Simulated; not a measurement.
What does this script print? It uses an electronic-structure code, Python API.

`convert_sncl2.py`:
```python
from pathlib import Path

import dft as az


def main() -> None:
    system = (
        az.Lattice.of((7.793, 0.0, 0.0), (0.0, 4.43, 0.0), (0.0, 0.0, 9.207))
        .atom("Sn", (0.231, 0.25, 0.926))
        .atom("Sn", (0.769, 0.75, 0.074))
        .atom("Sn", (0.731, 0.25, 0.574))
        .atom("Sn", (0.269, 0.75, 0.426))
        .atom("Cl", (0.022, 0.25, 0.155))
        .atom("Cl", (0.978, 0.75, 0.845))
        .atom("Cl", (0.522, 0.25, 0.345))
        .atom("Cl", (0.478, 0.75, 0.655))
        .atom("Cl", (0.644, 0.25, 0.925))
        .atom("Cl", (0.356, 0.75, 0.075))
        .atom("Cl", (0.144, 0.25, 0.575))
        .atom("Cl", (0.856, 0.75, 0.425))
    )

    job = (
        system.calculation()
        .functional("PBEsol", dispersion="D4")
        .pseudopotentials("paw")
        .basis(450)
        .kpoints(2, 4, 2)
        .occupations("Fixed")
        .relax(force_tolerance=0.02)
    )
    Path("written.yaml").write_text(job.to_yaml())
    back = az.Calculation.from_yaml("written.yaml")
    print(back.to_python())
    print("same input:", back.to_yaml() == job.to_yaml())


if __name__ == "__main__":
    main()
```

```console
$ python convert_sncl2.py
(
    az.Lattice.of(((7.793, 0.0, 0.0), (0.0, 4.43, 0.0), (0.0, 0.0, 9.207)))
    .atom("Sn", (0.231, 0.25, 0.926))
    .atom("Sn", (0.769, 0.75, 0.074))
    .atom("Sn", (0.731, 0.25, 0.574))
    .atom("Sn", (0.269, 0.75, 0.426))
    .atom("Cl", (0.022, 0.25, 0.155))
    .atom("Cl", (0.978, 0.75, 0.845))
    .atom("Cl", (0.522, 0.25, 0.345))
    .atom("Cl", (0.478, 0.75, 0.655))
    .atom("Cl", (0.644, 0.25, 0.925))
    .atom("Cl", (0.356, 0.75, 0.075))
    .atom("Cl", (0.144, 0.25, 0.575))
    .atom("Cl", (0.856, 0.75, 0.425))
    .calculation()
    .basis(cutoff=450.0)
    .kpoints(2, 4, 2)
    .functional("pbesol", dispersion="d4")
    .pseudopotentials(kind="paw")
    .occupations(method="fixed")
    .relax(force_tolerance=0.02)
)

same input: True
```

It writes `written.yaml`:
```yaml
crystal:
  lattice:
    - [7.793, 0.0, 0.0]
    - [0.0, 4.43, 0.0]
    - [0.0, 0.0, 9.207]
  atoms:
    - { symbol: Sn, position: [0.231, 0.25, 0.926] }
    - { symbol: Sn, position: [0.769, 0.75, 0.074] }
    - { symbol: Sn, position: [0.731, 0.25, 0.574] }
    - { symbol: Sn, position: [0.269, 0.75, 0.426] }
    - { symbol: Cl, position: [0.022, 0.25, 0.155] }
    - { symbol: Cl, position: [0.978, 0.75, 0.845] }
    - { symbol: Cl, position: [0.522, 0.25, 0.345] }
    - { symbol: Cl, position: [0.478, 0.75, 0.655] }
    - { symbol: Cl, position: [0.644, 0.25, 0.925] }
    - { symbol: Cl, position: [0.356, 0.75, 0.075] }
    - { symbol: Cl, position: [0.144, 0.25, 0.575] }
    - { symbol: Cl, position: [0.856, 0.75, 0.425] }
basis:
  ecutwfc: 450.0
kpoints:
  mp_grid:
    grid: [2, 4, 2]
hamiltonian:
  xc: pbesol
  dispersion: d4
  pseudopotentials:
    kind: paw
scf:
  occupations:
    method: fixed
relax:
  f_tol: 0.02
```

The input is only written out: it wasn't run, and its settings aren't tested. Fixed occupations are right only where the crystal has a gap.

The run behind this (12 atoms in its input) took 0.3 s of wall time on one thread of AMD EPYC 9R45 (Zen 5). The host was shared, so the time is rough. The program was a development build.
